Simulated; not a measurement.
# YTe under strain

Theory: DFT PBE, scalar-relativistic, plane waves, PAW. Settings: 420 eV cutoff, 10×10×8 k-mesh, Gaussian smearing of 0.10 eV, no spin polarisation.

Starting point, cell and atoms relaxed:

```
Y Te
1.0
     3.08400    3.08400    0.00000
    -3.08400    3.08400    0.00000
     0.00000    0.00000    6.16800
Y Te
2 2
Direct
  0.00000 0.00000 0.00000
  0.50000 0.50000 0.50000
  0.50000 0.50000 0.00000
  0.00000 0.00000 0.50000
```

Deformation: c alone is stretched, the rest of the cell is held and the atoms relax, all within the symmetry that the strain leaves. Energies are extrapolated to zero smearing. On this cell's mesh the reference holds a stress of up to 0.13 GPa.

```
strain (%)  ΔE (meV/atom) a (Å) b (Å) c (Å)
      -4.5           34.8  4.361  4.361  5.890
      -3.0           14.8  4.361  4.361  5.983
      -1.5            3.7  4.361  4.361  6.075
      +0.0            0.0  4.361  4.361  6.168
      +1.5            2.6  4.361  4.361  6.261
      +3.0           10.5  4.361  4.361  6.353
      +4.5           22.6  4.361  4.361  6.446
```

(1) What stiffness (1/V) d²E/dε² at zero strain does a cubic fit over all points give?

Results:

(1) A cubic fit gives (1/V) d²E/dε² = 155 GPa at zero strain (the elastic constant along c at held a and b).

Timing: 7 of the runs behind this (PBE single point; inputs of 4 atoms) needed 6.7 to 31 s of wall time each (median 6.8 s), on one thread (processor not recorded). Launch command of the longest: `dft run input.yaml --threads 1 --pin off --max-ram 1331MiB --backend cpu --events-out ev --progress --plain --runs-dir out`. The program was a development build.
